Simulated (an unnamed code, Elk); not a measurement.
Convergence of Be

```xyz
1
Lattice="-1.2531 1.2531 1.2531 1.2531 -1.2531 1.2531 1.2531 1.2531 -1.2531" Properties=species:S:1:pos:R:3 pbc="T T T"
Be    0.0000    0.0000    0.0000
```

The cell is the one relaxed in the Materials Project (mp-20), not relaxed further here; entries there can be hypothetical.

Sphere radii of the base run: Be 1.80 bohr.

The calculation used DFT, PBE, all-electron APW+lo, Dirac cores, scalar-relativistic bands (Elk 11.2.3 with local patches).

The runs use a Γ-centred 18×18×18 k mesh, Fermi–Dirac smearing of 0.0544 eV, R·Kmax = 8 on the mean sphere radius, lmax = 10, no spin polarisation; the unnamed code's LAPW agrees with Elk's plain run of this crystal in finding no gap (where the two part, Elk's levels and gaps are left out). One setting is then changed at a time.

```tsv
rgkmax	free energy less the base's (meV/atom)	Be 1s below the Fermi level (eV)	charge in the sphere of Be (e)	loops	basis size at Γ
8.0 (base)	0.0	101.01	2.901	14	86
5	?	101.07	2.896	14	26
7	?	101.01	2.901	14	62
```

Fill in "free energy less the base's (meV/atom)" for the row "5".

26.8.

What belongs in the row "7", column "free energy less the base's (meV/atom)"?

0.5.

Wall time of the runs: unnamed code, 6.2 s. They ran on one thread of Arm Neoverse N1 or Arm Neoverse V2 (where recorded). The times give a sense of scale. Some hosts were shared, and the unnamed code was a development build.
